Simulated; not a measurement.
# LaCuSO: a single point and what it writes

One self-consistent run on LaCuSO (a database entry, slightly rescaled), nothing relaxed, to see its forces and stress, its levels, and how its atoms share the electrons.

All numbers below are computed with an electronic-structure code (DFT, r2SCAN, no spin polarisation, plane waves, PAW).

**What was measured.**

From “Optimizing accuracy and efficacy in data-driven materials discovery for the solar production of hydrogen”, 2021, arxiv:2102.01154, for a bulk crystal of LaCuSO: band gap 3.1 eV.

The results are compared with them further down.

## Step 1: The cell

Symmetry: P4/nmm, No. 129, tetragonal system. Conventional cell: a = 3.974 Å, b = 3.974 Å, c = 8.471 Å, α = 90.00°, β = 90.00°, γ = 90.00°. Around O (site symmetry -4m2) lie 4 La at 2.35 Å. S (site symmetry 4mm) has 4 Cu at 2.41 Å as nearest neighbours. La (site symmetry 4mm) is surrounded by 4 O at 2.35 Å. Cu (site symmetry -4m2) has 4 S at 2.41 Å as nearest neighbours.

Its coordinates follow in the input file.

It is a restart: the density comes from an earlier run on this cell.

## Step 2: The calculation

input.yaml reads:

```yaml
crystal:
  lattice:
    - [3.97448063, 0.0, 0.0]
    - [0.0, 3.97448063, 0.0]
    - [0.0, 0.0, 8.47103172]
  atoms:
    - { symbol: O, position: [0.25, 0.75, 0.0] }
    - { symbol: O, position: [0.75, 0.25, 0.0] }
    - { symbol: S, position: [0.25, 0.25, 0.661] }
    - { symbol: S, position: [0.75, 0.75, 0.339] }
    - { symbol: La, position: [0.25, 0.25, 0.1478] }
    - { symbol: La, position: [0.75, 0.75, 0.8522] }
    - { symbol: Cu, position: [0.25, 0.75, 0.5] }
    - { symbol: Cu, position: [0.75, 0.25, 0.5] }
  symmetry: { tolerance: 0.0003 }
kpoints:
  mp_grid: { grid: [7, 7, 3], shift: [0, 0, 0] }
  band_path:
    path:
      - [0.0, 0.0, 0.0]
      - [0.0, 0.5, 0.0]
      - [0.5, 0.5, 0.0]
      - [0.0, 0.0, 0.0]
      - [0.0, 0.0, 0.5]
      - [0.0, 0.5, 0.5]
      - [0.5, 0.5, 0.5]
      - [0.0, 0.0, 0.5]
      - [0.0, 0.5, 0.0]
      - [0.0, 0.5, 0.5]
      - [0.5, 0.5, 0.0]
    npoints: 6
magnetization:
  spin_polarized: false
scf:
  occupations: { method: fermi_dirac }
  lower_state_search: "off"
  max_iter: 200
hamiltonian:
  pseudopotentials: { kind: paw }
  xc: r2scan
basis:
  ecutwfc: 500
  fft_grid_basis: typed
output:
  forces: true
  stress: true
  eigenvalues: true
  bader: true
  populations: true
  elf: true
  write_potential: true
  volumetric_format: npy
  dos:
    e_range: [-12, 8]
    de: 0.05
    projected: { site_lists: { Cu: [Cu], La: [La], O: [O], S: [S] } }
checkpoint:
  read: saved_state
```

Standard output (excerpt; [...] marks lines left out):

```text
Warning: RAYON_NUM_THREADS=1 ignored (pool sized by the plan → 1); use --threads N
La: projections on atomic orbitals take those of the free atom [Kr 4d10] 4f0 5s2 5p6 5d1 6s2, of charge +0.00 (hamiltonian.pseudopotentials.projection_atoms); the dataset's partial waves leave at most 1.9e-5 of an orbital's norm unspanned inside its sphere
[...]
Pseudopotentials: kind: paw
Pseudopotential: O, paw, valence charge 6, recommended cutoff 500 eV (meta_gga), O.paw
Pseudopotential: S, paw, valence charge 6, recommended cutoff 500 eV (meta_gga), S.paw
Pseudopotential: La, paw, valence charge 11, recommended cutoff 500 eV (meta_gga), La.paw
Pseudopotential: Cu, paw, valence charge 19, recommended cutoff 500 eV (meta_gga), Cu.paw
Functional definition: r2SCAN
[...]
Crystal: 8 atoms, lattice volume = 133.813 Å³
Basis set: ecut = 500 eV, 3399 PW (Γ), exchange–correlation on 120×120×256 points (64 copies of the dense FFT grid, shifted against one another)
Bands: 51, of which v1, the nominal top of the filled ones, is band 42 counted from 1 (41 counted from 0)
Symmetry: 16 space group operations
Space group: P4/nmm (ITA 129), of the structure as read, at distance tolerance 1.5e-3 Å
k-points: 20 of 147
[...]
SCF iter   1: F=-28753.557912 eV  HF=-28753.555131 eV  |F-HF|=2.78e-3  |Δ(HF+E_count)|=         —  Δρ=1.05e-3  dr2=7.48e-4  dr2_τ=9.99e-4  ethr=1.59e-6  ⟨swp⟩=3.5  Hψ=7196  notcnv=0
[...]
NSCF: frozen V_eff on 61 k-points
SCF converged after 6 iterations
Free energy (F): -28753.558383 eV
[...]
E sigma→0 (E₀):  -28753.558379 eV
Entropy (-TS):   -0.000009 eV (-0.001 meV/atom)
Fermi energy:    12.651002 eV
[...]
--- Forces (eV/Å), atoms counted from 1 ---
  atom   1  O      0.00000000     0.00000000     0.00000000
  atom   2  O     -0.00000000     0.00000000    -0.00000000
  atom   3  S     -0.00000000     0.00000000    -0.15948120
  atom   4  S      0.00000000     0.00000000     0.15948120
  atom   5  La    -0.00000000     0.00000000     0.24552594
  atom   6  La     0.00000000     0.00000000    -0.24552594
  atom   7  Cu     0.00000000     0.00000000     0.00000000
  atom   8  Cu    -0.00000000     0.00000000    -0.00000000
[...]
--- Stress (GPa, compression-positive) ---
        0.983889       0.000000      -0.000000
        0.000000       0.983889       0.000000
       -0.000000       0.000000       1.354606
  P = ⅓ Tr σ = 1.1075 GPa (11.075 kbar)
--- Band table (eV; the first three rows and the last of 20) ---
[...]
--- Löwdin populations: 8 sites ---
  site symbol       q [e]
     0      O      6.5193
     1      O      6.5193
     2      S      6.6489
     3      S      6.6489
     4     La     10.2275
     5     La     10.2275
     6     Cu     18.4024
     7     Cu     18.4024
  spilling = 0.004807 (of n_electrons = 84.000000)
--- Bader charges: 8 sites ---
  site symbol  charge [e]  shift [e]
     0      O     -1.3326     0.0003
     1      O     -1.3326     0.0003
     2      S     -1.1375     0.0017
     3      S     -1.1375     0.0017
     4     La      2.0387     0.0003
     5     La      2.0387     0.0003
     6     Cu      0.4314     0.0017
     7     Cu      0.4314     0.0017
  estimated error of the sums over rays = 4.0e-4 e
```

Wall time 61 s (1 thread of an x86-64 CPU, shared host); peak memory 0.82 GiB.

## Step 3: How far from equilibrium

Sizes of the largest forces and where they point against the nearest neighbour:

```tsv
atom	force (eV/Å)	nearest	distance (Å)	direction
La5	0.246	O1	2.35	(others are as near)
La6	0.246	O1	2.35	(others are as near)
S3	0.159	Cu7	2.41	(others are as near)
S4	0.159	Cu7	2.41	(others are as near)
```

Principal stresses (compression positive): 0.98, 0.98, 1.35 GPa; their mean, the pressure, is 1.11 GPa.

## Step 4: Bands along the path

Levels near the valence-band top on the mesh at the path's corners (eV):

```tsv
point	band 40	band 41	band 42	band 43	band 44	band 45
Γ	-0.40	0.00	0.00	1.97	2.36	2.59
X	-0.72	-0.69	-0.69	2.61	2.61	3.04
M	-1.80	-1.13	-1.13	3.17	3.17	3.49
Γ	-0.40	0.00	0.00	1.97	2.36	2.59
Z	-0.78	-0.09	-0.09	2.06	2.46	2.70
R	-0.66	-0.64	-0.64	2.69	2.69	3.08
A	-1.82	-1.13	-1.13	3.29	3.29	3.59
Z	-0.78	-0.09	-0.09	2.06	2.46	2.70
X	-0.72	-0.69	-0.69	2.61	2.61	3.04
R	-0.66	-0.64	-0.64	2.69	2.69	3.08
M	-1.80	-1.13	-1.13	3.17	3.17	3.49
```

The same bands between the corners:

```
distance (1/Å)  band 42  band 43
          0.00     0.00     1.97
          0.26    -0.11     2.37
          0.53    -0.38     2.58
          0.79    -0.69     2.61
          1.05    -0.71     2.77
          1.32    -1.02     2.92
          1.58    -1.13     3.17
          1.95    -0.85     2.83
          2.33    -0.44     2.90
          2.70     0.00     1.97
          2.82    -0.02     1.99
          2.95    -0.07     2.03
          3.07    -0.09     2.06
          3.33    -0.21     2.47
          3.60    -0.44     2.67
          3.86    -0.64     2.69
          4.12    -0.71     2.97
          4.39    -1.03     3.18
          4.65    -1.13     3.29
          5.02    -0.86     3.03
          5.40    -0.30     2.86
          5.77    -0.09     2.06
          6.06    -0.18     2.43
          6.35    -0.39     2.58
          6.64    -0.69     2.61
          6.77    -0.68     2.63
          6.89    -0.65     2.67
          7.01    -0.64     2.69
          7.30    -0.71     2.92
          7.59    -1.02     2.98
          7.89    -1.13     3.17
```

## Step 5: Density of states

States per cell by energy window, from dos.tsv and pdos.tsv (tetrahedra; eV from the Fermi level):

```tsv
from	to	total	Cu d	La d	La f	O p	S p
-5.5	-5.0	6.15	1.21	0.68	0.04	1.33	2.63
-5.0	-4.5	4.64	0.64	0.55	0.10	2.26	0.86
-4.5	-4.0	3.75	0.47	0.27	0.13	2.23	0.44
-4.0	-3.5	3.51	1.48	0.11	0.10	1.64	0.04
-3.5	-3.0	7.50	6.30	0.09	0.05	0.68	0.20
-3.0	-2.5	4.09	3.79	0.03	0.01	0.04	0.16
-2.5	-2.0	2.73	2.05	0.06	0.02	0.05	0.47
-2.0	-1.5	3.94	2.30	0.12	0.05	0.08	1.24
-1.5	-1.0	0.97	0.48	0.03	0.01	0.02	0.41
-1.0	-0.5	0.00	0.00	0.00	0.00	0.00	0.00
-0.5	0.0	0.00	0.00	0.00	0.00	0.00	0.00
0.0	0.5	0.00	0.00	0.00	0.00	0.00	0.00
0.5	1.0	0.00	0.00	0.00	0.00	0.00	0.00
1.0	1.5	0.21	0.01	0.07	0.06	0.00	0.01
1.5	2.0	3.80	0.10	1.37	0.93	0.09	0.19
2.0	2.5	3.13	0.05	0.70	1.71	0.05	0.10
```

On the mesh the valence top lies at -1.05 eV and the conduction bottom at 0.92 eV on this scale. The bands computed are complete only to about 2.8 eV above the Fermi level.

## Step 6: Atomic charges

By element, from the tables in the log (a charge is positive for electrons lost): Löwdin charges also hold the electrons that the projection spills.

```tsv
element	atoms	Bader charge (e)	Bader volume (Å³)	Löwdin charge (e)
O	2	-1.33	12.6	-0.52
S	2	-1.14	22.8	-0.65
La	2	+2.04	18.8	+0.77
Cu	2	+0.43	12.8	+0.60
```

The Löwdin projection spills 0.5 % of the electrons and depends on the orbitals chosen; where it disagrees with Bader's partition, neither is an observable.

## Step 7: Maps of the fields

Maps in the plane spanned by a and b at height 0.000 along c (axes of the input's cell), one cell: a runs left to right (12 points from zero), b bottom to top (12 points), 90° apart. Inside the augmentation spheres the fields are the smooth ones.

Valence density. Ten steps from '0' (0.13 e/Å³) to '9' (7.61 e/Å³), finer at the low end (step k begins (100^(k/10) - 1)/99 of the way up):
```
135653100100
258985201110
369996311211
258985201110
135653100100
012321012321
100100135653
201110258985
311211369996
201110258985
100100135653
012321012321
```

ELF. Ten even steps from '0' (0.05) to '9' (0.82):
```
179997100000
499799401210
597279502420
499799401210
179997100000
014541014541
100000179997
401210499799
502420597279
401210499799
100000179997
014541014541
```

Atoms within 0.2 Å of the plane, in fractions of a and b: O at (0.25, 0.75), O at (0.75, 0.25).

At the density minimum on some short contacts:

```tsv
contact	length (Å)	minimum at (fraction)	density (e/Å³)	ELF
O1–La5	2.349	0.45	0.478	0.22
S3–Cu7	2.410	0.55	0.398	0.19
Cu7–Cu8	2.810	0.50	0.173	0.15
```

```
fraction  O1–La5  S3–Cu7  Cu7–Cu8
     0.2    3.51    1.05      5.3
     0.3    1.26    1.02    0.756
     0.4   0.561   0.653    0.236
     0.5   0.524   0.422    0.173
     0.6   0.968    0.46    0.236
     0.7    1.55    1.69    0.756
     0.8    1.61    9.34      5.3
```

(Smooth valence density in e/Å³ at fractions of each contact.)

## Step 8: Outcome

| quantity | value |
| --- | --- |
| largest force | 0.246 eV/Å on La |
| pressure | 1.1 GPa |
| formation energy (elements from separate runs) | -2.27 eV/atom |
| gap (mesh and path) | 1.97 eV, direct |
| Bader charges | O -1.33, S -1.14, La +2.04, Cu +0.43 e |

**Reading.** There is a gap of 1.97 eV, direct at the points sampled; within 0.7 eV of the edges the states project mainly on Cu d (53 %) and S p (37 %) below and La d (33 %), La f (25 %) and Cu s (13 %) above. A semilocal functional usually gives too small a gap. By Bader's partition La gives up most (+2.04 e) and O takes most (-1.33 e). The pressure of 1.1 GPa says the cell is too small. Against the elements' reference phases (O2 molecule, alpha-S8 (Fddd), La dhcp, Cu fcc; separate runs with the same functional) the formation energy is -2.27 eV per atom, a bound cell by that test.

A measured gap of LaCuSO is 3.1 eV (quoted in “Optimizing accuracy and efficacy in data-driven materials discovery for the solar production of hydrogen”, 2021, arxiv:2102.01154); the calculated 1.97 eV misses it by -36.3 %. The calculation is for zero temperature, without spin-orbit coupling, at a pressure of 1.1 GPa, and reads a Kohn-Sham gap on the points sampled.
